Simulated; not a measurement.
## Infrared modes and screening in Al₃NO₃ (R-3m)

Perturbation theory with PBEsol in a plane-wave code on the PBEsol cell, ground state and force constants on a 4×4×4 mesh. (Simulation; spin polarisation is off.)

The symmetry is R-3m (No. 166, trigonal); conventional cell a = 5.629 Å, c = 13.996 Å, 9.15 Å³ an atom. Al has 1 N at 1.82 Å and 3 O at 1.84 Å; Al has 6 O at 1.93 Å; Al has 2 N at 1.90 Å and 4 O at 1.97 Å; N has 4 Al at 1.82–1.90 Å; O has 4 Al at 1.84–1.97 Å.

```
Al N O
1.0
     2.81467    1.62505    4.66546
    -2.81467    1.62505    4.66546
     0.00000   -3.25011    4.66546
Al N O
6 2 6
Direct
  0.86732 0.86732 0.86732
  0.13268 0.13268 0.13268
  0.50000 0.50000 0.50000
  0.50000 0.00000 0.50000
  0.50000 0.50000 0.00000
  0.00000 0.50000 0.50000
  0.26257 0.26257 0.26257
  0.73743 0.73743 0.73743
  0.25943 0.73324 0.25943
  0.25943 0.25943 0.73324
  0.73324 0.25943 0.25943
  0.74057 0.26676 0.74057
  0.74057 0.74057 0.26676
  0.26676 0.74057 0.74057
```

Optical modes without the longitudinal term:

| ω (cm⁻¹) | degeneracy | IR intensity, summed over the level ((D/Å)²/amu) |
| --- | --- | --- |
| 224 | 1 | 0.00 |
| 250 | 2 | 3.06 |
| 318 | 2 | 3.40 |
| 327 | 2 | 0.00 |
| 330 | 1 | 0.00 |
| 333 | 1 | 0.04 |
| 361 | 2 | 21.33 |
| 366 | 2 | 0.00 |
| 369 | 1 | 0.00 |
| 395 | 2 | 0.00 |
| 434 | 1 | 0.00 |
| 441 | 2 | 50.88 |
| 444 | 1 | 61.86 |
| 516 | 2 | 34.52 |
| 571 | 1 | 0.00 |
| 578 | 2 | 0.00 |
| 589 | 2 | 2.97 |
| 601 | 2 | 64.40 |
| 630 | 1 | 0.17 |
| 651 | 1 | 5.51 |
| 684 | 1 | 0.00 |
| 685 | 2 | 0.00 |
| 688 | 1 | 11.79 |
| 690 | 2 | 16.84 |
| 856 | 1 | 0.00 |
| 857 | 1 | 21.60 |

All optical modes at Γ are real, from 224 to 857 cm⁻¹ without the longitudinal term; this says nothing of other wave vectors. With the long-range field the highest mode reaches 971 cm⁻¹. Of the real levels 14 are infrared active, the strongest at 601 cm⁻¹.

The clamped-ion dielectric constant comes out as 3.63 along x and y, 3.71 along z. With the ions relaxed, ε⁰ is 10.8 along x and y, 10.1 along z. Born charges, averaged over directions: Al +2.85 to +2.95, N -2.32, O -2.11 e. The program notes that the ground state's band table doesn't vouch for all the bands that the response reads.

For comparison, on the r2SCAN cell the mean ε∞ is 3.38 with r2SCAN (ground state on 4×4×4; least gap 5.00 eV in its run on 6×6×6 and the special points).

Cost: 7 timed runs behind this took 6.7 to 53 s of wall time each (median 13 s), on one NVIDIA H100 GPU, with 2 threads of AMD EPYC 7R13 (Zen 3). Of these: PBE band structure (14 atoms), 6.7 s; r2SCAN single point (14 atoms), 9.4 s; PBE relaxation (14 atoms), 9.8 s; PBEsol relaxation (14 atoms), 13 s; r2SCAN relaxation (14 atoms), 15 s; PBEsol phonon run, 36 s. The times give a sense of scale, and aren't a controlled comparison. The hosts were shared, and the program was a development build.
